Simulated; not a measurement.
## K2Se under changes of volume

One of the cells (37.690 Å³/atom); the others are scaled copies at fixed shape and fractional positions:

```xyz
3
Lattice="0.0000 3.8380 3.8380 3.8380 0.0000 3.8380 3.8380 3.8380 0.0000" Properties=species:S:1:pos:R:3 pbc="T T T"
Se    0.0000    0.0000    0.0000
K     5.7570    5.7570    5.7570
K     1.9190    1.9190    1.9190
```

```yaml
Program: an electronic-structure code
Functional: PBEsol
Potentials_or_basis: built-in PAW
Cutoff: "420 eV (not typed: the program's choice for these potentials)"
k_mesh: 6 × 6 × 6
Occupations: fermi-dirac, width 0.05 eV
Spin: no spin polarisation
```

```csv
volume (Å³/atom),energy over the lowest point (meV/atom),pressure (GPa),gap on the mesh (eV)
35.428,2.67,0.7,2.19
36.182,?,?,?
36.936,0.00,-0.1,2.10
37.690,1.21,-0.4,2.06
38.444,3.89,-0.7,2.02
39.197,7.87,-1.0,1.98
39.951,13.02,-1.2,1.94
```

Problem. What does the run at 36.182 Å³/atom give?

Solution. Energy over the lowest point 0.42 meV/atom; pressure 0.3 GPa; gap on the mesh 2.14 eV.

Worked out: A Birch-Murnaghan fit of order 3 (a polynomial in V^(-2/3)) to the other rows has its minimum at 36.74 Å³/atom with B0 = V·E''(V) = 17.4 GPa and B' = 4.5. It gives 0.42 meV/atom at 36.182 Å³/atom, against the run's 0.42, and -dE/dV = 0.3 GPa, against 0.3. A straight line through the other rows of the gap, of slope -2.07 eV per unit of ln V, gives 2.14 eV, against the run's 2.14.

Energies are extrapolated to zero smearing.

Caveats: the PAW data sets come from PBE, with cores solved anew for the run's functional, which leaves a small shift of forces and pressure.

A mesh can miss the band edges. Spin-orbit coupling on Se is left out.

Timing: 7 timed runs behind this (PBEsol single point; inputs of 3 atoms) needed 1.8 to 2.5 s of wall time each (median 2 s), on 2 threads of Intel Xeon Platinum 8375C (Ice Lake). Launch command: `dft run input.yaml --threads 2 --pin off --max-ram 5632MiB --backend cpu --events-out ev --progress --plain --runs-dir out`. The hosts were shared, and the program was a development build.
